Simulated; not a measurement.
**FeAs2: the cell at several levels of theory**

An exercise on one series of results from a longer session: the logs are not shown, and one member is left open.

The runs shown are made with an electronic-structure code. PAW datasets, plane waves, zero pressure. No spin polarisation and no zero-point or thermal motion.

**The cell**

It is orthorhombic, Pnnm (No. 58); a = 5.246 Å, b = 5.960 Å, c = 2.874 Å in the conventional setting, 14.98 Å³ an atom. Around Fe lie 6 As at 2.36 Å; around As lie 3 Fe at 2.36 Å and 1 As at 2.49 Å.

The structure in full:

```cif
data_structure
_symmetry_space_group_name_H-M 'Pnnm'
_symmetry_Int_Tables_number 58
_cell_length_a 5.2461
_cell_length_b 5.9602
_cell_length_c 2.8739
_cell_angle_alpha 90.000
_cell_angle_beta 90.000
_cell_angle_gamma 90.000
_cell_volume 89.86
loop_
_atom_site_label
_atom_site_type_symbol
_atom_site_symmetry_multiplicity
_atom_site_Wyckoff_symbol
_atom_site_fract_x
_atom_site_fract_y
_atom_site_fract_z
_atom_site_occupancy
Fe1 Fe 2 a 0.00000 0.00000 0.00000 1
As1 As 4 g 0.17883 0.36277 0.00000 1
```

The first run:

Contents of input.yaml:

```yaml
crystal:
  lattice:
    - [5.24609782, 0.0, 0.0]
    - [0.0, 5.96021767, 0.0]
    - [0.0, 0.0, 2.87388077]
  atoms:
    - { symbol: Fe, position: [0.0, 0.0, 0.0] }
    - { symbol: Fe, position: [0.5, 0.5, 0.5] }
    - { symbol: As, position: [0.17883368, 0.36276647, 0.0] }
    - { symbol: As, position: [0.82116632, 0.63723353, 0.0] }
    - { symbol: As, position: [0.67883368, 0.13723353, 0.5] }
    - { symbol: As, position: [0.32116632, 0.86276647, 0.5] }
kpoints:
  mp_grid: { grid: [4, 4, 8] }
hamiltonian:
  xc: pbe
scf:
  occupations: { method: fermi_dirac, width: 0.02 }
relax:
  f_tol: 0.005
  cell: {}
```

The run is started by

```
$ dft run input.yaml --threads 4 --pin off --max-ram 7372MiB --backend cpu --events-out ev --progress --plain --runs-dir out
```

Among the steps run: Relaxing with PBE; Relaxing with r2SCAN; Relaxing with PBEsol; Relaxing with LDA.

One of the session's tables, all rows but one given; the rest of the session is left out.

| level | a (Å) | b (Å) | c (Å) | volume (Å³/atom) |
| --- | --- | --- | --- | --- |
| PBE | 5.304 | 5.989 | 2.886 | 15.277 |
| r2SCAN | ? | ? | ? | ? |
| PBEsol | 5.244 | 5.907 | 2.840 | 14.661 |
| LDA | 5.203 | 5.859 | 2.822 | 14.338 |

Estimate the missing values for r2SCAN.

As computed: a (Å): 5.250; b (Å): 5.967; c (Å): 2.872; volume (Å³/atom): 14.996. In the column «a (Å)» it lies between PBEsol (5.244) and PBE (5.304).

In words: From the start to the first minimum the volume moved by +2.0 %. LDA gives the smallest cell and PBE the largest; they differ by 6.6 % in volume, a mean of 2.1 % in length.

Wall times with 6 atoms in the input: PBE relaxation, 14 s; PBEsol relaxation, 16 s; LDA relaxation, 18 s; r2SCAN relaxation, 36 s. They ran on 4 threads of Arm Neoverse V2. The times give a sense of scale, and aren't a controlled comparison. The hosts were shared, so the times are rough. The program was a development build.
